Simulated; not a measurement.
**GaAs (F-43m): r²SCAN against PBEsol**

```
Ga As
1.0
     0.00000    2.83336    2.83336
     2.83336    0.00000    2.83336
     2.83336    2.83336    0.00000
Ga As
1 1
Direct
  0.00000 0.00000 0.00000
  0.75000 0.75000 0.75000
```

This cell (22.75 Å³ an atom) was relaxed by PAW under r²SCAN, and each functional gets its own cell relaxed so. Quantity: Kohn-Sham band edges (generalised Kohn-Sham for r²SCAN; the gap between refined extrema, the direct gap on the fine mesh).

Runs: (1) r²SCAN, all-electron LAPW, scalar-relativistic; k mesh 8×8×8, fixed occupations, basis error target 1 meV/atom. (2) PBEsol, all-electron LAPW, scalar-relativistic; k mesh 8×8×8, fixed occupations, basis error target 1 meV/atom.

Under r²SCAN: gap = 0.96 eV, least direct gap = 0.96 eV, electron conductivity mass = 0.051 mₑ, ε∞ without local fields (PAW) = 11.69.

Question: Which way does PBEsol move the volume, and by how much?

Answer: a = 5.658 Å, 22.64 Å³ an atom: 0.5 % smaller.

Question: What does PBEsol give for these quantities?

Answer: 

```tsv
quantity	r²SCAN	PBEsol	change
gap	0.96 eV	0.43 eV	-55 %
least direct gap	0.96 eV	0.43 eV	-55 %
electron conductivity mass	0.051 mₑ	0.025 mₑ	-50 %
ε∞ without local fields (PAW)	11.69	14.91	+28 %
```

Caveats: no spin-orbit coupling on heavy atoms; semilocal gaps are low, and light masses and ε∞ follow the gap.

Run times: 6 timed runs behind this (inputs of 2 atoms) needed 19 s to 2 min of wall time each (median 81 s), on one thread of Arm Neoverse V1. Among them: PBEsol band structure (2 runs), 62 s to 1.7 min each; r2SCAN band structure (2 runs), 1.7 to 2 min each. The times give a sense of scale, and aren't a controlled comparison. The hosts were shared with other jobs. The program was a development build.
